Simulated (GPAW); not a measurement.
The system is GaP.

```
Ga P
1.0
     3.84172    0.00000    0.00000
    -1.92086    3.32703    0.00000
     0.00000    0.00000    6.33293
Ga P
2 2
Direct
  0.33333 0.66667 0.00005
  0.66667 0.33333 0.50005
  0.33333 0.66667 0.37395
  0.66667 0.33333 0.87395
```

Measurements of this composition are mostly on another form, of space group No. 216.

- Program: GPAW 26.7.0
- Task: relaxation of cell and atoms
- Functional: BP86
- Dispersion: D3
- Potentials or basis: PAW data sets generated in the run's folder for this functional
- Cutoff: 600 eV
- Basis: pw
- k mesh: 6 × 6 × 3
- Occupations: fermi-dirac, width 0.05 eV
- Spin: no spin polarisation

At the start: pressure 2.1 GPa; volume 20.24 Å³/atom.

**Question.** Where does the relaxation end?

**Answer.** Over 6 steps the energy falls by 3.2 meV/atom and the volume is 20.71 Å³/atom (+2.3 %); space group P6_3mc (No. 186, to 0.05 Å).

The path:
```
step  energy change (eV)  largest force (eV/Å)  pressure (GPa)  volume (Å³)
   1              0.0000                0.0542            2.06        80.94
   2             -0.0029                0.0379            1.80        81.17
   3             -0.0123                0.0436            0.11        82.70
   4             -0.0125                0.0310            0.03        82.78
   5             -0.0126                0.0009           -0.03        82.84
   6             -0.0126                0.0036           -0.02        82.83
```

Final structure:
```
CELL_PARAMETERS angstrom
3.86725 0.00000 0.00000
-1.93362 3.34914 0.00000
0.00000 0.00000 6.39511
ATOMIC_POSITIONS crystal
Ga 0.33333 0.66667 0.00055
Ga 0.66667 0.33333 0.50055
P 0.33333 0.66667 0.37345
P 0.66667 0.33333 0.87345
```

Caveat: the data sets keep Ga 3d, Li 1s and Be 1s frozen, and some such compounds lay over 1.5 % in volume off other programs; the real-space grid changes only in steps as the cell moves; an odd mesh through Γ misses points on the zone boundary, where band edges often lie.

The BP86+D3 cell relaxation behind this (4 atoms in its input) needed 54 s (wall time) on one thread of Intel Xeon Platinum 8488C (Sapphire Rapids). The host was shared with other jobs, which can slow a run.
